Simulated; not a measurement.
**A vibration from a frozen displacement in CsCl**

Method: DFT PBE, scalar-relativistic, plane waves, PAW. The runs took a 420 eV cutoff, a Γ-centred 6×6×6 mesh and Gaussian smearing (0.05 eV). Spin–orbit coupling is left out, which matters for the heavy elements here. No spin polarisation. Energies are free energies at this smearing, counted from the undisturbed cell; pressure is positive in compression.

Reference structure (as given, not relaxed at this level; it stands at 1.0 GPa):

```
CELL_PARAMETERS angstrom
4.12300 0.00000 0.00000
0.00000 4.12300 0.00000
0.00000 0.00000 4.12300
ATOMIC_POSITIONS crystal
Cs 0.00000 0.00000 0.00000
Cl 0.50000 0.50000 0.50000
```

Every Cl atom is moved by x along the Cartesian unit vector (0.577, 0.577, 0.577); the cell and all other atoms stay fixed. The cell's volume is 70.09 Å³; the moved atoms weigh 35.450 u together and the others 132.905 u. Some rows repeat others by symmetry and weren't run.

| x (Å) | ΔE (meV/cell) | total force on the moved atoms along the move (eV/Å) | pressure (GPa) |
| --- | --- | --- | --- |
| -0.5000 | 139.72 | 0.7055 | 2.5042 |
| -0.4375 | 100.51 | 0.5544 | 2.1211 |
| -0.3750 | 69.85 | 0.4306 | 1.8048 |
| -0.3125 | 46.23 | 0.3286 | 1.5483 |
| -0.2500 | 28.42 | 0.2437 | 1.3460 |
| -0.1875 | 15.49 | 0.1720 | 1.1931 |
| -0.1250 | 6.73 | 0.1096 | 1.0864 |
| -0.0625 | 1.66 | 0.0533 | 1.0234 |
| 0.0000 | 0.00 | 0.0000 | 1.0025 |
| 0.0625 | 1.66 | -0.0533 | 1.0234 |
| 0.1250 | 6.73 | -0.1096 | 1.0864 |
| 0.1875 | 15.49 | -0.1720 | 1.1931 |
| 0.2500 | 28.42 | -0.2437 | 1.3460 |
| 0.3125 | 46.23 | -0.3286 | 1.5483 |
| 0.3750 | 69.85 | -0.4306 | 1.8048 |
| 0.4375 | 100.51 | -0.5544 | 2.1211 |
| 0.5000 | 139.72 | -0.7055 | 2.5042 |

Q: What frequency belongs to this motion?

A: The force constant is k = −dF/dx = 0.854 eV/Å², from the parabola through x = -0.0625, 0 and 0.0625. In every cell the moved atoms swing against the rest, so the mass is μ = m₁m₂/(m₁ + m₂) = 27.985 u, and ν̃ = 521.5 cm⁻¹ × √(|k|/μ) = 91 cm⁻¹, at this cell's pressure of 1.0 GPa. To first order in x, and within 1 %, the force on every atom lies along the move and, within each of the two groups, in proportion to the atom's mass, so this is itself a mode at the zone centre of this cell, taken without macroscopic field (the transverse frequency in a polar insulator).

Q: How far does the harmonic law reach?

A: At x = -0.500 Å, kx²/2 = 106.69 meV against the computed 139.72 meV (+31.0 %): the well stiffens in this direction at large amplitude.

Q: The pressure changes with x². What does that say about the frequency under compression?

A: With E = k(V)x²/2, k ∝ V^(−2γ) and x scaling with the cell as V^(1/3), P − P0 = −∂E/∂V = (2γ − 2/3) ΔE/V. At x = 0.1250 Å, V(P − P0) = 70.09 × 0.08389 / 160.2 eV = 36.70 meV and ΔE = 6.73 meV, so γ = 1/3 + V(P − P0)/(2ΔE) = 3.06. This is the Grüneisen parameter of the motion under uniform scaling of the cell: shrinking the cell evenly by 1 % in volume raises the frequency by about 3.06 %.

Run times: 9 of the runs behind this (PBE single point; inputs of 2 atoms) needed 1.5 to 4.2 s of wall time each (median 3.2 s), on one thread of Arm Neoverse V1. Launch command: `dft run input.yaml --threads 1 --pin off --max-ram 2560MiB --backend cpu --events-out ev --progress --plain --runs-dir out`. The hosts were shared, and the program was a development build.
